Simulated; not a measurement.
# How far is PAW off for SrGaSiH?

```
CELL_PARAMETERS angstrom
4.18810 0.00000 0.00000
-2.09405 3.62700 0.00000
0.00000 0.00000 5.00250
ATOMIC_POSITIONS crystal
Sr 0.00000 0.00000 0.00000
Ga 0.66667 0.33333 0.54940
Si 0.33333 0.66667 0.44440
H 0.66667 0.33333 0.90310
```

Atom numbers follow the list: Sr1, Ga2, Si3, H4.

The cell is COD entry 4124020, as deposited and not checked against the literature; nothing was relaxed.

All numbers are computed: DFT, PBE, PAW with the program's default frozen-core files, scalar-relativistic; DFT, PBE, all-electron PAW with datasets made for the crystal, scalar-relativistic; DFT, PBE, all-electron LAPW, scalar-relativistic.

For PAW: a Γ-centred 7×7×5 k mesh, Fermi–Dirac smearing of 0.02 eV, cutoff 420 eV, no spin polarisation. The crystal-made all-electron datasets (AE datasets) take a cutoff of 340 eV at this cell. LAPW targets a basis error of 0.5 meV/atom. The runs share mesh, smearing and spin set-up. Plane-wave (PAW) pressures include the program's estimate of the Pulay term.

Stress and pressure are positive in compression.

No spin–orbit coupling: at heavy atoms the gradients can be off by tens of per cent for that reason.

Levels count from the top of the valence band.

```csv
quantity,PAW,AE datasets,LAPW
pressure (GPa),0.03,0.02,0.02
stress xx (GPa),0.11,0.10,0.10
stress zz (GPa),-0.14,-0.15,-0.15
band gap (eV),0.469,0.470,0.470
highest filled level at H (eV),-1.266,-1.267,-1.267
lowest empty level at H (eV),2.317,2.319,2.319
highest filled level at A (eV),0.000,0.000,0.000
lowest empty level at A (eV),1.126,1.128,1.128
highest filled level at M (eV),-0.780,-0.780,-0.780
lowest empty level at M (eV),0.469,0.470,0.470
field gradient Vzz at Sr1 (10²¹ V/m²),3.47,3.42,–
field gradient Vzz at Ga2 (10²¹ V/m²),6.05,6.04,–
field gradient Vzz at Si3 (10²¹ V/m²),-2.82,-2.85,–
field gradient Vzz at H4 (10²¹ V/m²),0.28,0.28,–
```

PAW's pressure differs from the LAPW value by about 0.01 GPa or less.

Timing: 3 timed runs behind this (inputs of 4 atoms) needed 31 to 74 s of wall time each, on one thread (processor not recorded). The program was a development build.
